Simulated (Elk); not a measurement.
**Deep levels in HoAu**

```
Ho Au
1.0
     3.54100    0.00000    0.00000
     0.00000    3.54100    0.00000
     0.00000    0.00000    3.54100
Ho Au
1 1
Direct
  0.50000 0.50000 0.50000
  0.00000 0.00000 0.00000
```

Atom numbers follow the list: Ho1, Au2.

The cell comes from COD entry 1510177, which wasn't checked; take it as a given geometry.

Where the f shell is localised, expect the real compound to differ from this run without U.

Runs of this kind can end on a higher state of the open shell or of the magnetic order, so this needn't be the ground state of the method.

Level of theory: Elk 11.2.3 with local patches, DFT, PBE, all-electron APW+lo, Dirac cores, scalar-relativistic bands.

Numerical set-up: a Γ-centred 8×8×8 k mesh, Fermi–Dirac smearing of 0.0272 eV, R·Kmax = 8 on the mean sphere radius, lmax = 10, spin-polarised from start moments Ho1 up, ending with a cell moment of 3.62 μB; no run of a second program bears this one out, and levels, gaps and moments can depend on Elk's basis and start.

Levels are Kohn–Sham eigenvalues in eV below the Fermi level. Cores are solved by the Dirac equation on point nuclei, without Breit or QED terms; the bands are scalar-relativistic. These are initial-state values: measured binding energies are usually larger (except deep s levels of the heaviest atoms), while splittings and shifts carry over better.

Au2 (sphere radius 2.67 bohr, 78.01 e inside): 1s 80656.2, 2s 14218.3, 2p1/2 13632.3, 2p3/2 11796.3, 3s 3354.4, 3p1/2 3091.4, 3p3/2 2686.3, 3d3/2 2250.7, 3d5/2 2163.6, 4s 726.72, 4p1/2 614.62, 4p3/2 517.44, 4d3/2 334.29, 4d5/2 316.20, 5s 106.10

(1) List the core levels of Ho1.

(2) What are the spin–orbit splittings of the core shells of Au2?

Answers

(1) 1s 55435.6, 2s 9266.1, 2p1/2 8818.3, 2p3/2 7961.3, 3s 2068.7, 3p1/2 1872.94, 3p3/2 1693.95, 3d3/2 1358.76, 3d5/2 1319.66, 4s 407.42, 4p1/2 329.71, 4p3/2 289.50, 4d3/2 161.64, 4d5/2 154.33.

(2) 2p 1836.0 eV, 3p 405.1 eV, 3d 87.1 eV, 4p 97.2 eV, 4d 18.1 eV.

Timing: the Elk run behind this (2 atoms in its input) took 5 min of wall time on one thread of Arm Neoverse V1. The command was `OMP_NUM_THREADS=1 elk`. The host was shared with other jobs.
